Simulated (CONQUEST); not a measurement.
**LaTe under changes of volume**

One of the cells (33.324 Å³/atom); the others are scaled copies at fixed shape and fractional positions:

```xyz
4
Lattice="4.5509 0.0000 0.0000 0.0000 4.5509 0.0000 0.0000 0.0000 6.4360" Properties=species:S:1:pos:R:3 pbc="T T T"
La    0.0000    0.0000    0.0000
La    2.2755    2.2755    3.2180
Te    0.0000    0.0000    3.2180
Te    2.2755    2.2755    0.0000
```

| Item | Value |
| --- | --- |
| Program | CONQUEST 1.3 |
| Functional | PBE |
| Potentials or basis | PseudoDojo NC PBE, DZP, grid of 48 × 48 × 60 points |
| k mesh | 6 × 6 × 4 |
| Occupations | fermi-dirac, width 0.05 eV |
| Spin | no spin polarisation |

```tsv
volume (Å³/atom)	energy over the lowest point (meV/atom)	pressure (GPa)
31.325	86.60	8.2
31.991	56.73	6.3
32.658	34.19	4.6
33.324	?	?
33.991	7.32	1.9
34.657	1.42	0.9
35.324	0.00	-0.2
```

Q: What does the run at 33.324 Å³/atom give?

A: Energy over the lowest point 17.92 meV/atom; pressure 3.2 GPa.

Worked out: A Birch-Murnaghan fit of order 3 (a polynomial in V^(-2/3)) to the other rows has its minimum at 35.25 Å³/atom with B0 = V·E''(V) = 48 GPa and B' = 6.1. It gives 17.95 meV/atom at 33.324 Å³/atom, against the run's 17.92, and -dE/dV = 3.2 GPa, against 3.2.

Energies are extrapolated to zero smearing.

Caveats: the basis of atomic orbitals isn't converged, which shifts pressures, moduli and gaps; the run breaks the cell's symmetry a little (some runs).

Time and hardware: 7 timed runs behind this (PBE equation of state) took 53 to 62 s of wall time each (median 59 s), on one thread of Intel Xeon 6975P-C (Granite Rapids). Launch command: `Conquest`. The hosts were shared, so the times are rough.
